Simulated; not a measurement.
YbS: the effect of functional

YbS:

```
CELL_PARAMETERS angstrom
0.00000 2.81945 2.81945
2.81945 0.00000 2.81945
2.81945 2.81945 0.00000
ATOMIC_POSITIONS crystal
Yb 0.50000 0.50000 0.50000
S 0.00000 0.00000 0.00000
```

The cell isn't the ideal one: volume scaled by 0.98.

Alike in all runs:

| Quantity | Value |
| --- | --- |
| Program | unnamed code |
| Task | single point |
| Potentials or basis | all-electron LAPW, scalar-relativistic |
| Cutoff | 233 eV (chosen from the basis error) |
| Basis error allowed | 0.001 eV/atom |
| k mesh | 8 × 8 × 8 |
| Occupations | fermi-dirac, width 0.05 eV |
| Spin | collinear spin, ferromagnetic start |
| Starting moments | [1.0, 0.0] μB |

One run gave: pressure -2.6 GPa. Which functional did it use?
A. PBEsol
B. r2SCAN
C. LDA

B.

```csv
functional,pressure (GPa)
LDA,-7.8
PBEsol,-5.4
r2SCAN,-2.6
```

Caveats: an open f shell can end in a state above the lowest; the starting moments weren't kept.

Wall times with 2 atoms in the input: LDA single point, 20 s; PBEsol single point, 20 s; r2SCAN single point, 28 s. They ran on 2 threads of Intel Xeon Platinum 8375C (Ice Lake). This isn't a like-for-like benchmark. The hosts were shared with other jobs. The program was a development build.
